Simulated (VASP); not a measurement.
Here is a VASP 6.6.1 calculation.

Contents of INCAR:

```
SYSTEM = Cu3Sn
  ALGO = Normal
  EDIFF = 1E-7
  ENCUT = 520
  GGA = PS
  ISIF = 2
  ISMEAR = -1
  LASPH = .True.
  LCHARG = .True.
  LELF = .True.
  LREAL = .False.
  LVHAR = .True.
  LWAVE = .False.
  NBANDS = 32
  NELM = 80
  PREC = Accurate
  SIGMA = 0.05
```

Contents of KPOINTS:

```
k-points
0
Gamma
  8 8 8
  0 0 0
```

POSCAR

```
Cu3Sn
1.0
    0.0000000000      3.0830250000      3.0830250000
    3.0830250000      0.0000000000      3.0830250000
    3.0830250000      3.0830250000      0.0000000000
Sn Cu
1 3
Direct
    0.0046370000     -0.0148030000      0.0139010000
    0.2639780000      0.2358520000      0.2521230000
    0.7577330000      0.7540830000      0.7386920000
    0.4978380000      0.4905030000      0.4972710000
```

Potentials or basis: VASP PAW PBE potentials, release 64 (Sn_d, Cu).

Run with:

```sh
$ cat potpaw_PBE.64/Sn_d/POTCAR potpaw_PBE.64/Cu/POTCAR > POTCAR
$ mpirun -np 1 vasp_std > vasp.out
```

(1) What does it give for the band gap on the k mesh?

(2) Predict the pressure.

Results:

(1) none (metal or under the smearing width).

(2) -5.5 GPa.

Caveat: the PAW data sets were made with another functional, which shifts forces and pressure a little.

Time and hardware: the PBEsol single point behind this (4 atoms in its input) took 3.6 min on one MPI rank of Intel Xeon 6975P-C (Granite Rapids). The host was shared with other jobs, which can slow a run.
